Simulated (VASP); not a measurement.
# YMgGa (P-62m) in VASP: single point with PBE

Aim: the single point of YMgGa with PBE.

Program: VASP 6.6.1. These are calculated values, not measurements. Logs are shortened: lines on timing, memory, paths and dates and some standing lists are left out, and cuts for length are marked.

### 1 The crystal as given

Symmetry: P-62m, No. 189, hexagonal system. Conventional cell: a = 7.263 Å, b = 7.263 Å, c = 4.424 Å, α = 90.00°, β = 90.00°, γ = 120.00°. Around Y (site symmetry m2m) lie 5 Ga at 3.09 to 3.10 Å and 6 Mg at 3.27 to 3.48 Å. Mg (site symmetry m2m) has 4 Ga at 2.80 to 2.83 Å and 2 Mg at 3.06 Å as nearest neighbours. Ga (site symmetry -6) has 3 Mg at 2.80 Å and 6 Y at 3.10 Å as nearest neighbours. Ga (site symmetry -62m) has 6 Mg at 2.83 Å and 3 Y at 3.09 Å as nearest neighbours.

The cell comes from a database or a generator and needn't be the stable form of this composition.

### 2 Single point, PBE

File INCAR:

```
ALGO = Normal ; EDIFF = 1E-7
ENCUT = 520 ; GGA = PE
ISIF = 2 ; ISMEAR = 0
LASPH = T ; LCHARG = F
LREAL = F ; LWAVE = F
NBANDS = 49 ; NELM = 100
PREC = Accurate ; SIGMA = 0.1
```

File KPOINTS:

```
k-points
0
Gamma
  3 3 4
```

File POSCAR:

```
YMgGa
1.0
    7.2629650000      0.0000000000      0.0000000000
   -3.6314830000      6.2899120000      0.0000000000
    0.0000000000      0.0000000000      4.4243830000
Y Mg Ga
3 3 3
Direct
    0.0000000000      0.5744870000      0.5000000000
    0.4255130000      0.4255130000      0.5000000000
    0.5744870000      0.0000000000      0.5000000000
    0.0000000000      0.2436260000      0.0000000000
    0.7563740000      0.7563740000      0.0000000000
    0.2436260000      0.0000000000      0.0000000000
    0.3333330000      0.6666670000      0.0000000000
    0.6666670000      0.3333330000      0.0000000000
    0.0000000000      0.0000000000      0.5000000000
```

Potentials or basis: VASP PAW PBE potentials, release 64 (Y_sv, Mg, Ga_d).

Started as:

```
$ cat potpaw_PBE.64/Y_sv/POTCAR potpaw_PBE.64/Mg/POTCAR potpaw_PBE.64/Ga_d/POTCAR > POTCAR
$ mpirun -np 1 vasp_std > vasp.out
```

OUTCAR:

```text
EDIFF = 1E-7
   ENCUT = 520
   GGA = PE
   ISIF = 2
   ISMEAR = 0
   LASPH = T
   LREAL = F
   NELM = 100
   PREC = Accurate

 ion  position               nearest neighbor table
   1  0.000  0.574  0.500-   9 3.09   7 3.10   7 3.10   8 3.10   8 3.10   4 3.27   4 3.27   6 3.48
                             6 3.48   5 3.48   5 3.48   3 3.75   3 3.75   2 3.75   2 3.75
   2  0.426  0.426  0.500-   9 3.09   8 3.10   8 3.10   7 3.10   7 3.10   5 3.27   5 3.27   4 3.48
                             4 3.48   6 3.48   6 3.48   1 3.75   3 3.75   1 3.75   3 3.75
   3  0.574  0.000  0.500-   9 3.09   8 3.10   8 3.10   7 3.10   7 3.10   6 3.27   6 3.27   4 3.48
                             4 3.48   5 3.48   5 3.48   1 3.75   1 3.75   2 3.75   2 3.75
   4  0.000  0.244  0.000-   8 2.80   7 2.80   9 2.83   9 2.83   5 3.06   6 3.06   1 3.27   1 3.27
                             3 3.48   3 3.48   2 3.48   2 3.48
   5  0.756  0.756  0.000-   7 2.80   8 2.80   9 2.83   9 2.83   6 3.06   4 3.06   2 3.27   2 3.27
                             1 3.48   1 3.48   3 3.48   3 3.48
   6  0.244  0.000  0.000-   7 2.80   8 2.80   9 2.83   9 2.83   5 3.06   4 3.06   3 3.27   3 3.27
                             1 3.48   1 3.48   2 3.48   2 3.48
   7  0.333  0.667  0.000-   6 2.80   4 2.80   5 2.80   1 3.10   1 3.10   3 3.10   3 3.10   2 3.10
                             2 3.10
   8  0.667  0.333  0.000-   4 2.80   6 2.80   5 2.80   3 3.10   3 3.10   1 3.10   1 3.10   2 3.10
                             2 3.10
   9  0.000  0.000  0.500-   5 2.83   5 2.83   6 2.83   6 2.83   4 2.83   4 2.83   2 3.09   3 3.09
                             1 3.09

  LATTYP: Found a hexagonal cell.
 ALAT       =     7.2629650000
 C/A-ratio  =     0.6091703595

  Lattice vectors:

 A1 = (   7.2629650000,   0.0000000000,   0.0000000000)
 A2 = (  -3.6314830000,   6.2899120000,   0.0000000000)
 A3 = (   0.0000000000,   0.0000000000,   4.4243830000)

Analysis of symmetry for initial positions (statically):
=====================================================================
 Subroutine PRICEL returns:
 Original cell was already a primitive cell.

 Routine SETGRP: Setting up the symmetry group for a
 hexagonal supercell.

 Subroutine GETGRP returns: Found 12 space group operations
 (whereof 12 operations were pure point group operations)
 out of a pool of 24 trial point group operations.

The static configuration has the point symmetry D_3h.

Analysis of symmetry for dynamics (positions and initial velocities):
=====================================================================
 Subroutine PRICEL returns:
 Original cell was already a primitive cell.

 Routine SETGRP: Setting up the symmetry group for a
 hexagonal supercell.

 Subroutine GETGRP returns: Found 12 space group operations
 (whereof 12 operations were pure point group operations)
 out of a pool of 24 trial point group operations.

[... 114 lines left out ...]
   EFERMI_NEDOS =   21; number of points for ismear=-14 and -15
   IALGO  =     38    algorithm
   IMIX   =      4    mixing-type and parameters
     AMIX     =   0.40;   BMIX     =  1.00
     AMIX_MAG =   1.60;   BMIX_MAG =  1.00
  volume/ion in A,a.u.               =      22.46       151.55
  Fermi-wavevector in a.u.,A,eV,Ry     =   1.191889  2.252344 19.328441  1.420600
  Thomas-Fermi vector in A             =   2.327940
   LORBIT       =      0    0 simple, 1 ext, 2 COOP (PROOUT), +10 PAW based schemes
   GGA     = PE    functional components
   LHFCALC =     F    Hartree Fock is set to
   AEXX    =    0.0000 exact exchange contribution
   IVDW    =     0    specifies the selected vdW correction
   LEPSILON=     F    determine dielectric tensor
   LRPA    =     F    only Hartree local field effects (RPA)
 non-spin polarized calculation
 Gauss-broadening in eV      SIGMA  =   0.10
  energy-cutoff  :      520.00
  volume of cell :      202.12
 maximum number of plane-waves:      5495
 NGX is ok and might be reduce to    54
   NGX = 27   NGY = 27   NGZ = 17

 number of electron      77.9999957 magnetization

 Free energy of the ion-electron system (eV)
  ---------------------------------------------------
  ext. energy  EPLUGINS =         0.00000000
  ---------------------------------------------------
  free energy    TOTEN  =       -37.15068075 eV

  energy without entropy =      -37.13611295  energy(sigma->0) =      -37.14339685

 E-fermi :   4.0000     XC(G=0):  -9.9283

 val. band max:        3.9016225539   @ k =   0.3333   0.0000   0.0000
 cond. band min:       4.0259942514   @ k =   0.3333   0.0000   0.0000
 fundamental gap:      0.1243716975
 Fermi energy:         3.9999556647

 k-point     1 :       0.0000    0.0000    0.0000
  band No.  band energies     occupation
      1     -38.7640      2.00000
      2     -38.7455      2.00000
      3     -38.7454      2.00000
      4     -18.8782      2.00000
      5     -18.8782      2.00000
      6     -18.8391      2.00000
[... 457 lines left out ...]
     48       7.0264      0.00000
     49       7.0277      0.00000

------------------------ aborting loop because EDIFF is reached ----------------------------------------

  FORCE on cell =-STRESS in cart. coord.  units (eV):
  Direction    XX          YY          ZZ          XY          YZ          ZX
  --------------------------------------------------------------------------------------
  -------------------------------------------------------------------------------------
  Total        0.7051574      0.7051573      0.9356165     -0.0000001      0.0000000      0.0000000
  in kB        5.5896601      5.5896598      7.4164694     -0.0000004      0.0000000      0.0000000
  external PRESSURE =       6.1985964 kB  Pullay stress =       0.0000000 kB

 VOLUME and BASIS-vectors are now :
 -----------------------------------------------------------------------------
  energy-cutoff  :      520.00
  volume of cell :      202.12
      direct lattice vectors                 reciprocal lattice vectors
     7.262965000  0.000000000  0.000000000     0.137684816  0.079492379  0.000000000
    -3.631483000  6.289912000  0.000000000     0.000000000  0.158984736  0.000000000
     0.000000000  0.000000000  4.424383000     0.000000000  0.000000000  0.226020216

 POSITION                                       TOTAL-FORCE (eV/Angst)
 -----------------------------------------------------------------------------------
     -2.08624      3.61347      2.21219         0.016785     -0.029072     -0.000000
      1.54524      2.67644      2.21219         0.016785      0.029072      0.000000
      4.17248      0.00000      2.21219        -0.033570     -0.000000      0.000000
     -0.88472      1.53239      0.00000         0.003682     -0.006377      0.000000
      2.74676      4.75753      0.00000         0.003682      0.006377     -0.000000
      1.76945      0.00000      0.00000        -0.007363     -0.000000      0.000000
     -0.00000      4.19328      0.00000        -0.000000     -0.000000      0.000000
      3.63149      2.09664      0.00000        -0.000000     -0.000000      0.000000
      0.00000      0.00000      2.21219        -0.000000     -0.000000      0.000000
 -----------------------------------------------------------------------------------
    total drift:                               -0.000002     -0.000004     -0.000000

  FREE ENERGIE OF THE ION-ELECTRON SYSTEM (eV)
  ---------------------------------------------------
  free  energy   TOTEN  =       -37.1506807461 eV

  energy  without entropy=      -37.1361129500  energy(sigma->0) =      -37.14339685
```

OSZICAR:

```text
N       E                     dE             d eps       ncg     rms          rms(c)
DAV:   1     0.688173528153E+03    0.68817E+03   -0.34918E+04   930   0.203E+03
DAV:   2     0.595040957573E+02   -0.62867E+03   -0.60832E+03   946   0.568E+02
DAV:   3    -0.294023374510E+02   -0.88906E+02   -0.84959E+02  1105   0.159E+02
DAV:   4    -0.388528418624E+02   -0.94505E+01   -0.93189E+01  1490   0.399E+01
DAV:   5    -0.392823777049E+02   -0.42954E+00   -0.42880E+00  1252   0.787E+00    0.440E+01
DAV:   6    -0.373687622575E+02    0.19136E+01   -0.39501E+00  1146   0.624E+00    0.292E+01
DAV:   7    -0.372886234883E+02    0.80139E-01   -0.46192E+00  1202   0.845E+00    0.562E+00
DAV:   8    -0.371582234617E+02    0.13040E+00   -0.15207E+00   960   0.396E+00    0.251E+00
DAV:   9    -0.371511810011E+02    0.70425E-02   -0.10215E-01  1188   0.149E+00    0.509E-01
DAV:  10    -0.371508023373E+02    0.37866E-03   -0.83260E-03  1242   0.426E-01    0.355E-01
DAV:  11    -0.371506874824E+02    0.11485E-03   -0.15578E-03  1348   0.182E-01    0.125E-01
DAV:  12    -0.371506822190E+02    0.52634E-05   -0.11500E-04  1148   0.420E-02    0.126E-02
DAV:  13    -0.371506809906E+02    0.12283E-05   -0.16249E-05  1436   0.135E-02    0.965E-03
DAV:  14    -0.371506810301E+02   -0.39459E-07   -0.11455E-06  1132   0.491E-03    0.402E-03
DAV:  15    -0.371506806588E+02    0.37128E-06   -0.16238E-07   836   0.210E-03    0.160E-03
DAV:  16    -0.371506807461E+02   -0.87273E-07   -0.41961E-08   674   0.112E-03
   1 F= -.37150681E+02 E0= -.37143397E+02  d E =-.145678E-01
```

stdout:

```text
POSCAR found type information on POSCAR Y MgGa
 POSCAR found :  3 types and       9 ions
 scaLAPACK will be used
 LDA part: xc-table for (Slater+PW92), standard interpolation
 POSCAR, INCAR and KPOINTS ok, starting setup
 FFT: planning ... GRIDC
 FFT: planning ... GRID_SOFT
 FFT: planning ... GRID
 WAVECAR not read
 entering main loop
```

It took 3.1 min on 1 thread of Intel Xeon Platinum 8559C (Emerald Rapids), shared host; peak memory 0.36 GiB.

What came out:

```
Free energy            : -37.1507 eV
Pressure               : 0.6 GPa
Largest force          : 0.034 eV/Å
Band gap on the k mesh : none (metal or under the smearing width)
```

Forces in eV/Å, atoms in the order of the input:
```
Y    0.017 -0.029  0.000
Y    0.017  0.029  0.000
Y   -0.034  0.000  0.000
Mg   0.004 -0.006  0.000
Mg   0.004  0.006  0.000
Mg  -0.007  0.000  0.000
Ga   0.000  0.000  0.000
Ga   0.000  0.000  0.000
Ga   0.000  0.000  0.000
```
